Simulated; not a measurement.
Crystal: CaCl2 (Hydrophilite).

```xyz
6
Lattice="6.2400 0.0000 0.0000 0.0000 6.4300 0.0000 0.0000 0.0000 4.2000" Properties=species:S:1:pos:R:3 pbc="T T T"
Ca    3.1200    3.2150    2.1000
Ca    0.0000    0.0000    0.0000
Cl    1.4040    5.3047    2.1000
Cl    4.8360    1.1252    2.1000
Cl    4.5240    4.3403    0.0000
Cl    1.7160    2.0897    0.0000
```

Base run:

```yaml
Program: an electronic-structure code
Functional: HSE06
Potentials_or_basis: built-in PAW
Cutoff: 420 eV
Density_cutoff: 1680 eV
k_mesh: 4 × 4 × 4
Occupations: fixed
Spin: no spin polarisation
```

Its results: band gap on the k mesh 6.97 eV, direct; largest force 0.184 eV/Å.

Problem. The run is repeated on the same cell with these changes: functional from HSE06 to PBE0; level from hse06 to pbe0. What comes out?

Solution. Band gap on the k mesh 7.71 eV, direct; largest force 0.185 eV/Å.

Caveats: the PAW data sets come from PBE, with cores solved anew for the run's functional, which leaves a small shift of forces and pressure.

Not every run made on this cell is shown here.

Wall times with 6 atoms in the input: PBE0 band structure, 63 s; HSE06 band structure, 70 s. They ran on one NVIDIA H100 GPU, with 2 threads of AMD EPYC 7R13 (Zen 3). Each time covers all that its run computed. The hosts were shared with other jobs. The program was a development build.
